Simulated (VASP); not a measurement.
A calculation with VASP 6.6.1 of TiRu (native input, structure from a POSCAR):

The input INCAR:

```
SYSTEM = TiRu
PREC = Accurate
ENCUT = 520
EDIFF = 1E-6
ISMEAR = 0
SIGMA = 0.02
LREAL = .FALSE.
LASPH = .TRUE.
NELM = 80
ALGO = Normal
ISIF = 2
LWAVE = .FALSE.
LCHARG = .FALSE.
GGA = PE
```

The input KPOINTS:

```
regular mesh
0
G
  9 9 9
  0 0 0
```

File POSCAR:

```
TiRu
3.067
    1.000000000000      0.000000000000      0.000000000000
    0.000000000000      1.000000000000      0.000000000000
    0.000000000000      0.000000000000      1.000000000000
Ru Ti
1 1
Direct
    0.0000000000      0.0000000000      0.0000000000
    0.5000000000      0.5000000000      0.5000000000
```

Potentials or basis: VASP PAW PBE potentials, release 64 (Ru_pv, Ti_pv).

Run with:

```bash
$ cat potpaw_PBE.64/Ru_pv/POTCAR potpaw_PBE.64/Ti_pv/POTCAR > POTCAR
$ mpirun -np 1 vasp_std > vasp.out
```

Question: Write the same calculation in another form: ASE script, structure by space group and Wyckoff sites.

Answer: As run:

Contents of run.py:

```python
from ase.calculators.vasp import Vasp
from ase.dft.bandgap import bandgap
from ase.spacegroup import crystal

atoms = crystal(
    ['Ru', 'Ti'],
    basis=[[0.0, 0.0, 0.0], [0.5, 0.5, 0.5]],
    spacegroup=221,
    setting=1,
    cellpar=[3.067, 3.067, 3.067, 90.0, 90.0, 90.0],
    primitive_cell=True,
)
calc = Vasp(
    directory='calc',
    xc='pbe',
    pp='PBE',
    setups='materialsproject',
    prec='Accurate',
    encut=520,
    ediff=1e-06,
    ismear=0,
    sigma=0.02,
    lreal=False,
    lasph=True,
    nelm=100,
    algo='Normal',
    isif=2,
    lwave=False,
    lcharg=False,
    kpts=[9, 9, 9],
    gamma=True,
)
atoms.calc = calc

print('energy (eV):', atoms.get_potential_energy())
print('free energy (eV):', atoms.get_potential_energy(force_consistent=True))
print('forces (eV/A):')
print(atoms.get_forces())
print('stress (eV/A^3, Voigt):', atoms.get_stress())
print('Fermi level (eV):', calc.get_fermi_level())
gap, top, bottom = bandgap(calc)
print('band gap (eV):', gap, 'from (spin, k, band)', top, 'to', bottom)
```

Potentials or basis: VASP PAW PBE potentials, release 64 (Ru_pv, Ti_pv).

Run with:

```bash
$ python run.py
```

Both were run:

|  | native input, structure from a POSCAR | ASE script, structure by space group and Wyckoff sites |
| --- | --- | --- |
| Pressure | 3.2 GPa | 3.2 GPa |
| Band gap on the k mesh | none (metal or under the smearing width) | none (metal or under the smearing width) |

Keys that steer only the numerical path or the files written may differ.

Of two timed runs behind this (PBE single point; inputs of 2 atoms), the shorter took 13 s of wall time and the longer 14 s, on one MPI rank of Intel Xeon Platinum 8488C (Sapphire Rapids). The hosts were shared with other jobs, which can slow a run.
